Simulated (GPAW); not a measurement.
Crystal: MoP.

```xyz
2
Lattice="3.2230 0.0000 0.0000 -1.6115 2.7912 0.0000 0.0000 0.0000 3.1910" Properties=species:S:1:pos:R:3 pbc="T T T"
Mo    0.0000    0.0000    0.0000
P     0.0000    1.8608    1.5955
```

| Item | Value |
| --- | --- |
| Program | GPAW 26.7.0 |
| Task | relaxation of cell and atoms |
| Functional | SOGGA |
| Potentials or basis | PAW data sets generated in the run's folder for this functional |
| Cutoff | 600 eV |
| Basis | pw |
| k mesh | 7 × 7 × 6 |
| Occupations | fermi-dirac, width 0.05 eV |
| Spin | no spin polarisation |

At the start: pressure -3.6 GPa; volume 14.35 Å³/atom.

**Question.** How do energy, volume and symmetry change on relaxing?

**Answer.** Over 9 steps the energy falls by 2.6 meV/atom and the volume is 14.14 Å³/atom (-1.5 %); space group P-6m2 (No. 187, to 0.05 Å).

The path:
| step | energy change (eV) | largest force (eV/Å) | pressure (GPa) | volume (Å³) |
| --- | --- | --- | --- | --- |
| 1 | 0.0000 | 0.0000 | -3.65 | 28.71 |
| 2 | -0.0028 | 0.0000 | -2.49 | 28.57 |
| 3 | -0.0052 | 0.0000 | -0.50 | 28.33 |
| 4 | -0.0041 | 0.0000 | 1.74 | 28.08 |
| 5 | -0.0043 | 0.0000 | 1.59 | 28.10 |
| 6 | -0.0046 | 0.0000 | 1.32 | 28.13 |
| 7 | -0.0049 | 0.0000 | 0.93 | 28.17 |
| 8 | -0.0052 | 0.0000 | 0.48 | 28.22 |
| 9 | -0.0053 | 0.0000 | -0.01 | 28.28 |

Final structure:
```
CELL_PARAMETERS angstrom
3.21110 0.00000 0.00000
-1.60555 2.78090 0.00000
0.00000 0.00000 3.16708
ATOMIC_POSITIONS crystal
Mo 0.00000 0.00000 0.00000
P 0.33333 0.66667 0.50000
```

Caveat: the real-space grid changes only in steps as the cell moves.

The SOGGA cell relaxation behind this (2 atoms in its input) took 52 s (wall time) on one thread of Intel Xeon 6975P-C (Granite Rapids). The host was shared, so the time is rough.
